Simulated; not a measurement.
Crystal: BP.

```
CELL_PARAMETERS angstrom
3.18832 0.00000 0.00000
-1.59416 2.76116 0.00000
0.00000 0.00000 5.29007
ATOMIC_POSITIONS crystal
P 0.33333 0.66667 0.37459
P 0.66667 0.33333 0.87459
B 0.33333 0.66667 0.00041
B 0.66667 0.33333 0.50041
```

Measurements of this composition are mostly on another form, of space group No. 216.

- Program: an electronic-structure code
- Task: single point
- Functional: PBE
- Potentials or basis: built-in PAW
- Cutoff: 420 eV (not typed: the program's choice for these potentials)
- k mesh: 10 × 10 × 5
- Occupations: fermi-dirac, width 0.05 eV
- Spin: no spin polarisation

On this cell: pressure 1.7 GPa; largest force 0.005 eV/Å; band gap on the k mesh 1.17 eV, indirect (least direct gap 2.75 eV).

The same run follows on a disturbed copy (atoms moved at random, drawn with an rms of 0.05 Å):

```xyz
4
Lattice="3.1883 0.0000 0.0000 -1.5942 2.7612 0.0000 0.0000 0.0000 5.2901" Properties=species:S:1:pos:R:3 pbc="T T T"
P    -0.0234    1.8299    1.9830
P     1.5781    0.9306    4.6566
B    -0.0108    1.8375    0.0387
B     1.6090    0.9235    2.6470
```

**Question.** What changes?

**Answer.** The energy moves by +7.8 meV/atom; pressure 1.9 GPa; largest force 0.895 eV/Å; band gap on the k mesh 0.99 eV, indirect (least direct gap 2.46 eV).

Forces in eV/Å, atoms in the order of the input:
```
P    0.710  0.292  0.459
P    0.150 -0.246 -0.355
B   -0.127  0.209 -0.476
B   -0.733 -0.255  0.372
```

Stress tensor (GPa, compression positive):
```
 2.44  0.77 -0.90
 0.77  1.15 -0.08
-0.90 -0.08  2.00
```

Caveats: odd divisions of the mesh miss points on the zone boundary, where band edges often lie, so the gap on the mesh can be too wide.

A k mesh can miss the band edges.

Of two timed runs behind this (PBE single point; inputs of 4 atoms), the shorter took 1 s of wall time and the longer 5.3 s, on 2 threads of Arm Neoverse V2. Launch command: `dft run input.yaml --threads 2 --pin off --max-ram 5120MiB --backend cpu --events-out ev --progress --plain --runs-dir out`. The hosts were shared, and the program was a development build.
